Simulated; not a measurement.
**ZnS with Se replacing S — gradients around a point defect**

Defect: Se replacing S, neutral cell, 32 atoms; a supercell of ZnS (space group P6_3mc) built from a structure deposited in the COD, with all atoms left at the host's positions.

```cif
data_Zn16SeS15
_symmetry_space_group_name_H-M 'P3m1'
_symmetry_Int_Tables_number 156
_cell_length_a 7.6454
_cell_length_b 7.6454
_cell_length_c 12.5200
_cell_angle_alpha 90.000
_cell_angle_beta 90.000
_cell_angle_gamma 120.000
loop_
_atom_site_label
_atom_site_type_symbol
_atom_site_symmetry_multiplicity
_atom_site_Wyckoff_symbol
_atom_site_fract_x
_atom_site_fract_y
_atom_site_fract_z
Zn1 Zn 1 a 0.0000 0.0000 0.0000
Zn2 Zn 3 d 0.0000 0.5000 0.0000
Zn5 Zn 1 a 0.0000 0.0000 0.5000
Zn6 Zn 3 d 0.0000 0.5000 0.5000
Zn9 Zn 3 d 0.1667 0.3333 0.2500
Zn11 Zn 1 c 0.6667 0.3333 0.2500
Zn13 Zn 3 d 0.3333 0.1667 0.7500
Zn14 Zn 1 b 0.3333 0.6667 0.7500
Se Se 1 a 0.0000 0.0000 0.1875
S18 S 3 d 0.0000 0.5000 0.1875
S21 S 1 a 0.0000 0.0000 0.6875
S22 S 3 d 0.0000 0.5000 0.6875
S25 S 3 d 0.1667 0.3333 0.4375
S27 S 1 c 0.6667 0.3333 0.4375
S29 S 3 d 0.3333 0.1667 0.9375
S30 S 1 b 0.3333 0.6667 0.9375
```

One atom of each set is listed.

Level of theory: DFT, PBE, plane waves and PAW, scalar-relativistic, 420 eV cutoff, Γ-centred 3×3×2 k-points, Fermi–Dirac smearing 0.01 eV.

C_Q = eQV_zz/h, which is 24.18 MHz for Q = 1 b and V_zz = 10²¹ V/m²; η = (V_xx − V_yy)/V_zz.

Moments used: Q(67Zn) = 122.0 mb; Q(33S) = -69.40 mb. A dash for C_Q marks nuclei without such a moment.

The last gradient column comes from a run on the pure host: its own cell of 8 atoms at the same lattice, PBE, 10×10×3 k-points, atoms as given. Small differences can come from the two k-meshes.

**Question.** List the sites by distance from the defect with their parameters.

**Answer.** The run is not spin-polarised.

```tsv
site	atoms alike	distance (Å)	to the next image (Å)	V_zz (10²¹ V/m²)	η	C_Q (MHz)	V_zz (η) in the pure host
Se	1	0.00	7.65	0.44	0.00	–	S 0.098 (0.00)
Zn9	3	2.34	5.89	-0.91	0.06	-2.69	0.007 (0.00)
Zn1	1	2.35	8.00	-0.72	0.00	-2.11	0.18 (0.00)
S18	3	3.82	3.82	-0.32	0.60	0.534	0.098 (0.00)
S25	3	3.83	6.63	0.17	0.06	-0.289	0.18 (0.00)
S29	3	3.83	6.63	0.20	0.53	-0.339	0.18 (0.00)
Zn14	1	7.03	7.03	0.030	0.00	0.090	0.007 (0.00)
S22	3	7.33	7.33	0.13	0.04	-0.225	0.098 (0.00)
```

The nearest sites are listed, then the nearest (where missing) and the farthest of each element: 8 of 16 sites, with |V_zz| up to 0.23 on the others.

Against the pure host, among the host's own atoms, the gradient tensor moves most on Zn9 at 2.34 Å, by 0.91 along its most changed direction (V_zz from 0.007 to -0.91); on S22, the farthest listed (7.33 Å), it moves by 0.04. On S18 the largest value lies along another axis than in the host, so the two V_zz can't be compared directly. On Zn1 the defect's part outweighs the host's, and V_zz turns sign along the same axis.

The impurity has 4 Zn at 2.34–2.35 Å.

The defect repeats with the cell of 32 atoms, so it feels its images. S18, Zn14 and S22 lie about as near to a second image as to the first, so V_zz and η there (zeros too) aren't those beside a lone defect. The neighbours have not yet relaxed around the defect (largest force 0.77 eV/Å), and relaxing can change the values around it severalfold.

Of two timed runs behind this (inputs of 8 to 32 atoms), the shorter took 47 s of wall time and the longer 91 s, on one thread of Arm Neoverse N1 or Intel Xeon Platinum 8259CL (Skylake/Cascade Lake). Launch command: `dft run input.yaml --threads 1 --pin off --max-ram 3072MiB --backend cpu --events-out ev --progress --plain --runs-dir out`. The machines were shared with other jobs. The program was a development build.
